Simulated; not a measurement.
## What moves the field gradients of SnS?

Cell of run 1: a Materials Project structure (computed, not necessarily an observed phase).

Space group Pnma (No. 62); a = 11.3920, b = 3.9569, c = 4.5328 Å.

| site | Wyckoff | site symmetry | x | y | z |
| --- | --- | --- | --- | --- | --- |
| Sn | 4c | .m. | 0.6216 | 0.2500 | 0.3695 |
| S | 4c | .m. | 0.3475 | 0.2500 | 0.0106 |

One atom of each set is listed.

Relaxed positions (PBE, cell held):

Sn (0.6204, 0.2500, 0.3629)
S (0.3503, 0.2500, 0.0244)

All runs are DFT with the program (plane waves and PAW, scalar-relativistic unless spin–orbit coupling is named, Γ-centred meshes, Fermi–Dirac smearing where given) in this cell.

Run 1: PBE, atoms as given; 420 eV, 3×8×7 k-points, smearing 0.01 eV.
Run 2: r2SCAN, atoms as given; 500 eV, 3×8×7 k-points, smearing 0.01 eV.
Run 3: PBE, atoms relaxed; 420 eV, 3×8×7 k-points, smearing 0.01 eV.
Run 4: r2SCAN, at the relaxed atoms; 500 eV, 3×8×7 k-points, smearing 0.01 eV.
Run 5: r2SCAN, atoms relaxed; 500 eV, 3×8×7 k-points, smearing 0.01 eV.

```
run    Sn V_zz (η)    S V_zz (η)
  1  -12.61 (0.31)  -4.23 (0.06)
  2  -13.79 (0.29)  -4.44 (0.05)
  3  -11.54 (0.36)  -3.79 (0.09)
  4  -12.75 (0.33)  -4.00 (0.08)
  5              ?             ?
```

V_zz in 10²¹ V/m².

(1) Estimate the row of run 5.

Answers

(1) Sn: -13.59 (0.33); S: -4.48 (0.01). It lies nearest to run 2, from whose tensors on these sites it differs by 0.84 at most (largest principal value of the difference, on Sn). Taken one at a time, the positions of the atoms (as given or relaxed) move the tensors on these sites by up to 2.00 (largest principal value of the change, on Sn), the functional (r2SCAN with its higher cutoff) by 1.25 (Sn).

Without spin–orbit coupling (the program notes it for Sn) the gradients can shift by some per cent, and by up to a factor of two, as the program warns. Without spin–orbit coupling (the program notes it for Sn) the gradients can shift by some per cent, and by up to a factor of two, as the program warns. With these PAW files V_zz is typically within 2 to 3 % of all-electron values, but misses above 10 % occur on Sn.

Timing: 5 timed runs behind this (inputs of 8 atoms) took 59 s to 6.8 min of wall time each (median 2.5 min), on one thread of Arm Neoverse N1. Launch command: `dft run input.yaml --threads 1 --pin off --max-ram 3072MiB --backend cpu --events-out ev --progress --plain --runs-dir out`. The hosts were shared with other jobs. The program was a development build.
